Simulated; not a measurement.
A (100) slab of AlFe (Pm-3m (No. 221)), 9 planes, outer planes Fe (top) and Fe (bottom), with 9 atoms (Al4Fe5) in a surface cell of A = 8.094 Å², as cut from the bulk:

```xyz
9
Lattice="2.8450 0.0000 0.0000 0.0000 2.8450 0.0000 0.0000 0.0000 26.3801" Properties=species:S:1:pos:R:3 pbc="T T T"
Fe    1.4225    1.4225    7.5000
Al    0.0000    0.0000    8.9225
Fe    1.4225    1.4225   10.3450
Al    0.0000    0.0000   11.7675
Fe    1.4225    1.4225   13.1900
Al    0.0000    0.0000   14.6125
Fe    1.4225    1.4225   16.0350
Al    0.0000    0.0000   17.4575
Fe    1.4225    1.4225   18.8801
```

These are results of DFT PBEsol, scalar-relativistic, plane waves, PAW, not measurements. Settings: cutoff 420 eV, Γ-centred mesh 12×12×1 on the computed 9-atom cell, Gaussian smearing of 0.10 eV; collinear spin from starting moments 0.75 0 0.75 0 0.75 0 0.75 0 0.75 μB. The cell repeats along c with a dipole correction in the vacuum.

The relaxed slab holds 4 formula units of AlFe and 1 further Fe. Against those formula units in the bulk and the further Fe in its standard state it lies 3.492 eV higher. The formation energy of AlFe from the standard states is -0.697 eV a formula unit (uncorrected, no zero-point or thermal terms).

(1) Over what range can the chemical potential of Fe vary, and what is the surface energy at both ends?

(2) How does its energy depend on growth conditions?

Only parallel moments were tried here.

## Answers

(1) In contact with the bulk, μ(Fe) + μ(Al) is fixed. With Δμ counted from the standard states, Δμ(Fe) ≤ 0 keeps elemental Fe from forming, and Δμ(Al) ≤ 0 requires Δμ(Fe) ≥ ΔH = -0.697 eV. Other compounds of Fe and Al can narrow this range. Then γ, the mean of both faces, = [3.492 eV − 1.00·Δμ(Fe)]/(2A). At the Fe-rich end (Δμ = 0): 3.492/(2 × 8.094) × 16.02 = 3.46 J/m². At the Fe-poor end: (3.492 + 0.697)/(2 × 8.094) × 16.02 = 4.15 J/m².

(2) It carries an excess of Fe, so its energy falls by 0.99 J/m² for each eV that μ(Fe) rises: Fe-rich conditions lower it; whether it appears depends on the other terminations.

Time and hardware: 6 of the runs behind this took 0.42 s to 6.2 min of wall time each (median 15 s), on 1 to 4 threads of Arm Neoverse V1 or Intel Xeon Platinum 8488C (Sapphire Rapids), where recorded. For example: PBEsol cell relaxation (2 atoms), 24 s on one thread; PBEsol single point (2 runs, 2 to 9 atoms), 4.9 s to 2.5 min each on one thread; PBEsol relaxation (9 atoms), 6.2 min on one thread. The times give a sense of scale, and aren't a controlled comparison. Some hosts were shared with other jobs. The program was a development build.
